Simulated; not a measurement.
The system is HfCo.

```xyz
2
Lattice="3.1640 0.0000 0.0000 0.0000 3.1640 0.0000 0.0000 0.0000 3.1640" Properties=species:S:1:pos:R:3 pbc="T T T"
Hf    1.5820    1.5820    1.5820
Co    0.0000    0.0000    0.0000
```

```yaml
Program: an electronic-structure code
Task: single point
Functional: PBE
Potentials_or_basis: built-in PAW
Cutoff: "420 eV (not typed: the program's choice for these potentials)"
k_mesh: 8 × 8 × 8
Occupations: fermi-dirac, width 0.05 eV
Spin: collinear spin, ferromagnetic start
Starting_moments: "[0.0, 2.0] μB"
```

On this cell: pressure 0.9 GPa; largest force zero by symmetry; net moment 0.93 μB per cell; site moments Hf -0.06; Co +1.08 μB; band gap on the k mesh none (metal or under the smearing width).

The same run follows on a disturbed copy (atoms moved at random, drawn with an rms of 0.05 Å):

```
Hf Co
1.0
     3.16400    0.00000    0.00000
     0.00000    3.16400    0.00000
     0.00000    0.00000    3.16400
Hf Co
1 1
Direct
  0.50219 0.49562 0.50470
  0.99985 0.00587 0.00876
```

Task: What does the disturbed cell give?

Result: The energy (extrapolated to zero smearing) moves by +1.6 meV/atom; pressure 1.0 GPa; largest force 0.173 eV/Å; net moment 0.92 μB per cell; site moments Hf -0.06; Co +1.07 μB; band gap on the k mesh none (metal or under the smearing width).

Forces in eV/Å, atoms in the order of the input:
```
Hf  -0.036  0.157  0.062
Co   0.036 -0.157 -0.062
```

Time and hardware: of two timed runs behind this (PBE single point; inputs of 2 atoms), the shorter needed 2.4 s of wall time and the longer 16 s, on 2 threads of Intel Xeon 6975P-C (Granite Rapids). Launch command: `dft run input.yaml --threads 2 --pin off --max-ram 5120MiB --backend cpu --events-out ev --progress --plain --runs-dir out`. The hosts were shared with other jobs. The program was a development build.
